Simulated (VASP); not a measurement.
# CsH (Pm-3m) in VASP: a series of runs

The runs below take CsH through single point, relaxation of cell and atoms, with PBEsol.

Program: VASP 6.6.1. These are calculated values, not measurements. Logs are shortened: lines on timing, memory, paths and dates and some standing lists are left out, and cuts for length are marked.

**1. Starting point**

It takes space group Pm-3m (No. 221, cubic). The conventional cell has a = 3.725 Å, b = 3.725 Å, c = 3.725 Å, α = 90.00°, β = 90.00°, γ = 90.00°. Cs (site symmetry m-3m) has 8 H at 3.23 Å as nearest neighbours. H (site symmetry m-3m) has 8 Cs at 3.23 Å as nearest neighbours.

The cell comes from a database or a generator and needn't be the stable form of this composition.

**2. Single point, PBEsol**

Input file INCAR:

```
SYSTEM = CsH
ALGO     = Normal         ! electronic algorithm
EDIFF    = 1E-6           ! SCF threshold, eV
ENCUT    = 520            ! plane-wave cutoff, eV
GGA      = PS             ! functional
ISIF     = 2              ! what is computed and relaxed
ISMEAR   = 0              ! smearing method
LASPH    = .True.         ! aspherical terms in the spheres
LCHARG   = .False.        ! write CHGCAR
LREAL    = .False.        ! projectors in reciprocal space
LWAVE    = .False.        ! write WAVECAR
NBANDS   = 12             ! bands
NELM     = 100            ! most SCF steps
PREC     = Accurate       ! precision mode
SIGMA    = 0.02           ! smearing width, eV
```

Input file KPOINTS:

```
k-points
0
Gamma
  8 8 8
  0 0 0
```

Input file POSCAR:

```
CsH
1.0
    3.7246757250      0.0000000000      0.0000000000
    0.0000000000      3.7246757250      0.0000000000
    0.0000000000      0.0000000000      3.7246757250
Cs H
1 1
Direct
    0.0000000000      0.0000000000      0.0000000000
    0.5000000000      0.5000000000      0.5000000000
```

Potentials or basis: VASP PAW PBE potentials, release 64 (Cs_sv, H).

The run is started by

```sh
$ cat potpaw_PBE.64/Cs_sv/POTCAR potpaw_PBE.64/H/POTCAR > POTCAR
$ mpirun -np 1 vasp_std > vasp.out
```

OUTCAR:

```text
SYSTEM = CsH
   EDIFF = 1E-6
   ENCUT = 520
   GGA = PS
   ISIF = 2
   ISMEAR = 0
   LASPH = .True.
   LREAL = .False.
   NELM = 100
   PREC = Accurate

 ion  position               nearest neighbor table
   1  0.000  0.000  0.000-
   2  0.500  0.500  0.500-

  LATTYP: Found a simple cubic cell.
 ALAT       =     3.7246757250

  Lattice vectors:

 A1 = (   3.7246757250,   0.0000000000,   0.0000000000)
 A2 = (   0.0000000000,   3.7246757250,   0.0000000000)
 A3 = (   0.0000000000,   0.0000000000,   3.7246757250)

Analysis of symmetry for initial positions (statically):
=====================================================================
 Subroutine PRICEL returns:
 Original cell was already a primitive cell.

 Routine SETGRP: Setting up the symmetry group for a
 simple cubic supercell.

 Subroutine GETGRP returns: Found 48 space group operations
 (whereof 48 operations were pure point group operations)
 out of a pool of 48 trial point group operations.

The static configuration has the point symmetry O_h .

Analysis of symmetry for dynamics (positions and initial velocities):
=====================================================================
 Subroutine PRICEL returns:
 Original cell was already a primitive cell.

 Routine SETGRP: Setting up the symmetry group for a
 simple cubic supercell.

 Subroutine GETGRP returns: Found 48 space group operations
 (whereof 48 operations were pure point group operations)
 out of a pool of 48 trial point group operations.

The dynamic configuration has the point symmetry O_h .

 Subroutine INISYM returns: Found 48 space group operations
 (whereof 48 operations are pure point group operations),
 and found     1 'primitive' translations

----------------------------------------------------------------------------------------

                                     Primitive cell

  volume of cell :      51.6732

  direct lattice vectors                    reciprocal lattice vectors
     3.724675725  0.000000000  0.000000000     0.268479748  0.000000000  0.000000000
     0.000000000  3.724675725  0.000000000     0.000000000  0.268479748  0.000000000
     0.000000000  0.000000000  3.724675725     0.000000000  0.000000000  0.268479748

  length of vectors
     3.724675725  3.724675725  3.724675725     0.268479748  0.268479748  0.268479748

  position of ions in fractional coordinates (direct lattice)
     0.000000000  0.000000000  0.000000000
     0.500000000  0.500000000  0.500000000

  ion indices of the primitive-cell ions
   primitive index   ion index
                 1           1
                 2           2

----------------------------------------------------------------------------------------

 KPOINTS: k-points

Automatic generation of k-mesh.
 Grid dimensions read from file:
 generate k-points for:    8    8    8

 Generating k-lattice:

  Cartesian coordinates                     Fractional coordinates (reciprocal lattice)
     0.033559968  0.000000000  0.000000000     0.125000000  0.000000000  0.000000000
     0.000000000  0.033559968  0.000000000     0.000000000  0.125000000  0.000000000
     0.000000000  0.000000000  0.033559968     0.000000000  0.000000000  0.125000000

  Length of vectors
     0.033559968  0.033559968  0.033559968

  Shift w.r.t. Gamma in fractional coordinates (k-lattice)
     0.000000000  0.000000000  0.000000000

 Subroutine IBZKPT returns following result:
 ===========================================

 Found     35 irreducible k-points:

 Following reciprocal coordinates:
            Coordinates               Weight
  0.000000  0.000000  0.000000      1.000000
  0.125000  0.000000  0.000000      6.000000
  0.250000  0.000000  0.000000      6.000000
  0.375000  0.000000  0.000000      6.000000
  0.500000  0.000000  0.000000      3.000000
  0.125000  0.125000  0.000000     12.000000
[... 16 lines left out ...]
  0.375000  0.375000  0.125000     24.000000
  0.500000  0.375000  0.125000     24.000000
 [... further k-points ...]
   k-points           NKPTS =     35   k-points in BZ     NKDIM =     35   number of bands    NBANDS=     12
   number of dos      NEDOS =    301   number of ions     NIONS =      2
   total plane-waves  NPLWV =  21952
   dimension x,y,z NGX =    28 NGY =   28 NGZ =   28
   dimension x,y,z NGXF=    56 NGYF=   56 NGZF=   56
   ions per type =               1   1
   NGX,Y,Z   is equivalent  to a cutoff of  12.50, 12.50, 12.50 a.u.
   NGXF,Y,Z  is equivalent  to a cutoff of  24.99, 24.99, 24.99 a.u.
 SYSTEM =  CsH
   PREC   = accura    normal or accurate (medium, high low for compatibility)
   ISTART =      0    job   : 0-new  1-cont  2-samecut
   ICHARG =      2    charge: 1-file 2-atom 10-const
   ISPIN  =      1    spin polarized calculation?
   LNONCOLLINEAR =      F non collinear calculations
   LSORBIT =      F    spin-orbit coupling
   LASPH  =      T    aspherical Exc in radial PAW
   ENCUT  =  520.0 eV  38.22 Ry    6.18 a.u.   6.93  6.93  6.93*2*pi/ulx,y,z
   NELM   =    100;   NELMIN=  2; NELMDL= -5     # of ELM steps
   EDIFF  = 0.1E-05   stopping-criterion for ELM
[... 8 lines left out ...]
   TEBEG  =    0.0;   TEEND  =   0.0 temperature during run
   PSTRESS=    0.0 pullay stress
   NELECT =      10.0000    total number of electrons
   NUPDOWN=      -1.0000    fix difference up-down
   EMIN   =  10.00;   EMAX   =-10.00  energy-range for DOS
   EFERMI =   0.00;   METHOD = LEGACY
   ISMEAR =     0;   SIGMA  =   0.02  broadening in eV -4-tet -1-fermi 0-gaus
   EFERMI_NEDOS =   21; number of points for ismear=-14 and -15
   IALGO  =     38    algorithm
   IMIX   =      4    mixing-type and parameters
     AMIX     =   0.40;   BMIX     =  1.00
     AMIX_MAG =   1.60;   BMIX_MAG =  1.00
  volume/ion in A,a.u.               =      25.84       174.35
  Fermi-wavevector in a.u.,A,eV,Ry     =   0.946934  1.789446 12.200126  0.896684
  Thomas-Fermi vector in A             =   2.074979
   LORBIT       =      0    0 simple, 1 ext, 2 COOP (PROOUT), +10 PAW based schemes
   GGA     = PS    functional components
   LHFCALC =     F    Hartree Fock is set to
   AEXX    =    0.0000 exact exchange contribution
   IVDW    =     0    specifies the selected vdW correction
   LEPSILON=     F    determine dielectric tensor
   LRPA    =     F    only Hartree local field effects (RPA)
 non-spin polarized calculation
 Gauss-broadening in eV      SIGMA  =   0.02
  energy-cutoff  :      520.00
  volume of cell :       51.67
 maximum number of plane-waves:      1408
 NGX is ok and might be reduce to    28
   NGX = 13   NGY = 13   NGZ = 13

 number of electron      10.0000000 magnetization

 number of electron       9.9999998 magnetization

 Free energy of the ion-electron system (eV)
  ---------------------------------------------------
  ext. energy  EPLUGINS =         0.00000000
  ---------------------------------------------------
  free energy    TOTEN  =        -4.55525251 eV

  energy without entropy =       -4.55525251  energy(sigma->0) =       -4.55525251

 E-fermi :   1.0245     XC(G=0):  -8.4539

 val. band max:        0.9326925303   @ k =   0.5000   0.5000   0.5000
 cond. band min:       3.4268940019   @ k =   0.5000   0.5000   0.5000
 fundamental gap:      2.4942014716
 Fermi energy:         1.0244776403

 k-point     1 :       0.0000    0.0000    0.0000
  band No.  band energies     occupation
      1     -20.8868      2.00000
      2      -6.7871      2.00000
      3      -6.7871      2.00000
      4      -6.7871      2.00000
      5      -1.1947      2.00000
      6       4.1279      0.00000
      7       4.1279      0.00000
      8       8.6105      0.00000
      9      10.7864      0.00000
     10      10.7864      0.00000
     11      10.7864      0.00000
     12      11.6338      0.00000

 k-point     2 :       0.1250    0.0000    0.0000
  band No.  band energies     occupation
      1     -20.8583      2.00000
      2      -7.1229      2.00000
      3      -6.7598      2.00000
      4      -6.7598      2.00000
      5      -0.9185      2.00000
      6       4.2300      0.00000
      7       4.4942      0.00000
      8       8.1116      0.00000
      9       9.5639      0.00000
     10       9.5639      0.00000
     11      10.8514      0.00000
     12      12.1006      0.00000

 k-point     3 :       0.2500    0.0000    0.0000
  band No.  band energies     occupation
      1     -20.7879      2.00000
      2      -7.8151      2.00000
      3      -6.6927      2.00000
      4      -6.6927      2.00000
      5      -0.2986      2.00000
      6       4.5048      0.00000
      7       4.7311      0.00000
      8       8.2065      0.00000
      9       8.2560      0.00000
     10       8.2560      0.00000
     11      11.0185      0.00000
     12      12.3474      0.00000
[... 286 lines left out ...]
 k-point    23 :       0.3750    0.3750    0.1250
  band No.  band energies     occupation
      1     -20.5251      2.00000
      2      -8.0734      2.00000
      3      -8.0151      2.00000
      4      -6.7413      2.00000
      5      -0.0912      2.00000
      6       5.1540      0.00000
      7       6.3653      0.00000
      8       6.3926      0.00000
      9       8.0034      0.00000
     10       9.1967      0.00000
     11       9.2921      0.00000
     12      12.1985      0.00000

 k-point    24 :       0.5000    0.3750    0.1250
  band No.  band energies     occupation
      1     -20.4960      2.00000
      2      -8.2506      2.00000
      3      -7.9868      2.00000
      4      -6.7106      2.00000
      5      -0.2149      2.00000
      6       5.5893      0.00000
      7       5.7221      0.00000
      8       6.7251      0.00000
      9       7.4939      0.00000
     10       9.3912      0.00000
     11       9.8668      0.00000
     12      12.5453      0.00000

 [... further k-points ...]
[... 5 lines left out ...]
  --------------------------------------------------------------------------------------
  -------------------------------------------------------------------------------------
  Total        0.0240287      0.0240287      0.0240287     -0.0000000      0.0000000      0.0000000
  in kB        0.7450339      0.7450339      0.7450339     -0.0000000      0.0000000      0.0000000
  external PRESSURE =       0.7450339 kB  Pullay stress =       0.0000000 kB

 VOLUME and BASIS-vectors are now :
 -----------------------------------------------------------------------------
  energy-cutoff  :      520.00
  volume of cell :       51.67
      direct lattice vectors                 reciprocal lattice vectors
     3.724675725  0.000000000  0.000000000     0.268479748  0.000000000  0.000000000
     0.000000000  3.724675725  0.000000000     0.000000000  0.268479748  0.000000000
     0.000000000  0.000000000  3.724675725     0.000000000  0.000000000  0.268479748

 POSITION                                       TOTAL-FORCE (eV/Angst)
 -----------------------------------------------------------------------------------
      0.00000      0.00000      0.00000         0.000000      0.000000      0.000000
      1.86234      1.86234      1.86234         0.000000      0.000000      0.000000
 -----------------------------------------------------------------------------------
    total drift:                                0.000000      0.000000      0.000000

  FREE ENERGIE OF THE ION-ELECTRON SYSTEM (eV)
  ---------------------------------------------------
  free  energy   TOTEN  =        -4.5552525084 eV

  energy  without entropy=       -4.5552525084  energy(sigma->0) =       -4.55525251
```

It took 7.4 s on 1 thread of Intel Xeon 6975P-C (Granite Rapids), shared host; peak memory 0.16 GiB.

Results:

- Free energy: -4.5553 eV
- Pressure: 0.1 GPa
- Band gap on the k mesh: 2.49 eV, direct

Caveat: the PAW data sets were made with another functional, which shifts forces and pressure a little; spin-orbit coupling is left out, which moves the levels of the heavy elements.

**3. Relaxation of cell and atoms, PBEsol**

This run uses another cell than the first one, of 27.84 Å³/atom, 1.077 times its volume.

Input file INCAR:

```
SYSTEM = CsH
PREC = Accurate
ENCUT = 600
EDIFF = 1E-6
ISMEAR = 0
SIGMA = 0.02
LREAL = .False.
LASPH = .True.
NELM = 100
ALGO = Normal
ISIF = 3
LWAVE = .False.
LCHARG = .False.
GGA = PS
IBRION = 2
NSW = 100
EDIFFG = -0.005
```

Input file KPOINTS:

```
Automatic mesh
0
Gamma
  8 8 8
  0 0 0
```

Input file POSCAR:

```
CsH
1.0
    3.8184085400      0.0000000000      0.0000000000
    0.0000000000      3.8184085400      0.0000000000
    0.0000000000      0.0000000000      3.8184085400
Cs H
1 1
Direct
    0.0000000000      0.0000000000      0.0000000000
    0.5000000000      0.5000000000      0.5000000000
```

Potentials or basis: VASP PAW PBE potentials, release 64 (Cs_sv, H).

The run is started by

```sh
$ cat potpaw_PBE.64/Cs_sv/POTCAR potpaw_PBE.64/H/POTCAR > POTCAR
$ mpirun -np 1 vasp_std > vasp.out
```

Run time: 18 s. Hardware: 1 thread of Intel Xeon 6975P-C (Granite Rapids), shared host; peak memory 0.2 GiB.

The run converged. Its results:

| Item | Value |
| --- | --- |
| Free energy | -4.5557 eV |
| Relaxed volume | 26.00 Å³/atom |
| Relaxed cell | a = 3.733 Å, b = 3.733 Å, c = 3.733 Å, α = 90.00°, β = 90.00°, γ = 90.00° |
| Space group after relaxing (to 0.05 Å) | Pm-3m (No. 221) |
| Energy gained by relaxing | 5.2 meV/atom |
| Ionic steps | 4 |
| Pressure after relaxing | 0.0 GPa |
| Band gap on the k mesh | 2.50 eV, direct |

The path:
| step | energy change (eV) | largest force (eV/Å) | pressure (GPa) | volume (Å³) |
| --- | --- | --- | --- | --- |
| 1 | 0.0000 | 0.0000 | -0.85 | 55.67 |
| 2 | -0.0054 | 0.0000 | -0.61 | 54.50 |
| 3 | -0.0099 | 0.0000 | -0.19 | 52.73 |
| 4 | -0.0104 | 0.0000 | 0.01 | 52.01 |

Final structure:
```cif
data_structure
_symmetry_space_group_name_H-M 'P 1'
_symmetry_Int_Tables_number 1
_cell_length_a 3.7327
_cell_length_b 3.7327
_cell_length_c 3.7327
_cell_angle_alpha 90.000
_cell_angle_beta 90.000
_cell_angle_gamma 90.000
_cell_volume 52.01
loop_
_atom_site_label
_atom_site_type_symbol
_atom_site_fract_x
_atom_site_fract_y
_atom_site_fract_z
_atom_site_occupancy
Cs1 Cs 0.00000 0.00000 0.00000 1
H1 H 0.50000 0.50000 0.50000 1
```

Levels at points of the mesh, in eV from the valence-band top:
```tsv
k point	band 3	band 4	band 5	band 6	band 7	band 8
(0.00, 0.00, 0.00)	-7.74	-7.74	-2.12	3.20	3.20	7.62
(0.50, 0.00, 0.00)	-7.55	-7.55	-0.18	2.57	4.06	6.14
(0.50, 0.50, 0.00)	-9.16	-7.38	-1.44	4.44	6.52	6.98
(0.50, 0.50, 0.50)	-8.88	-8.88	0.00	2.50	2.50	2.50
```

Caveat: the PAW data sets were made with another functional, which shifts forces and pressure a little; spin-orbit coupling is left out, which moves the levels of the heavy elements.
